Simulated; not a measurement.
# PtTe2 (Te2Pt-type): a single-point run

Aim: a sound single-point run of PtTe2 (Te2Pt-type). The structure is shown as the input types it.

The COD entry's cell or inner coordinates are ideal or old and differ from later refinements, so a difference from it is no clean test against experiment.

Program: an electronic-structure code. Level of theory: DFT r2SCAN, scalar-relativistic, plane waves, PAW. These are calculated values, not measurements.

2 further runs of the same task are left out: 1 that didn't finish, 1 set aside as unsound or not needed. Runs told in other sessions of the task aren't counted.

**1. The system as given**

It takes space group P-3m1 (No. 164, trigonal). The conventional cell has a = 7.649 Å, b = 7.649 Å, c = 10.447 Å, α = 90.00°, β = 90.00°, γ = 120.00°.

Coordinates:

```cif
data_structure
_symmetry_space_group_name_H-M 'P 1'
_symmetry_Int_Tables_number 1
_cell_length_a 7.6488
_cell_length_b 7.6488
_cell_length_c 10.4471
_cell_angle_alpha 90.000
_cell_angle_beta 90.000
_cell_angle_gamma 120.000
_cell_volume 529.32
loop_
_atom_site_label
_atom_site_type_symbol
_atom_site_fract_x
_atom_site_fract_y
_atom_site_fract_z
_atom_site_occupancy
Te1 Te 0.33333 0.66667 0.24679 1
Te2 Te 0.66667 0.33333 0.75321 1
Pt1 Pt 0.00000 0.00000 0.00000 1
```

**2. The calculation**

The input, input.yaml:

```yaml
crystal:
  lattice:
    - [7.64884325, 0.0, 0.0]
    - [-3.82442163, 6.62409257, 0.0]
    - [0.0, 0.0, 10.44711007]
  atoms:
    - { symbol: Te, position: [0.3333333333333, 0.6666666666667, 0.246792164] }
    - { symbol: Te, position: [0.6666666666667, 0.3333333333333, 0.753207836] }
    - { symbol: Pt, position: [0.0, 0.0, 0.0] }
basis:
  ecutwfc: 500
  ecutrho_ratio: 4
kpoints:
  mp_grid: { grid: [10, 10, 6] }
hamiltonian:
  xc: r2scan
scf:
  occupations: { method: gaussian, width: 0.05 }
  max_iter: 80
output:
  forces: true
  stress: true
```

Command:

```
> dft run input.yaml --threads 4 --pin off --max-ram 7168MiB --backend cpu --events-out ev --progress --plain --runs-dir out
```

**Question.** How will this run end, and is anything wrong with its input?

The run converged and reported no error. That alone doesn't make the input a sound one.

Lengths in bohr were typed where ångström are read, so every distance is 1.89 times too long and the bonds are broken. The shortest distance in the input is 5.11 Å, between atoms 1 (Te) and 3 (Pt).

The cure: convert the lengths to the unit that the input reads.

Of two timed runs behind this (inputs of 3 atoms), the shorter took 9.3 s of wall time and the longer 11 s, on 4 threads of AMD EPYC 9R45 (Zen 5). Among them: r2SCAN single point, 9.3 s. The hosts were shared with other jobs. The program was a development build.
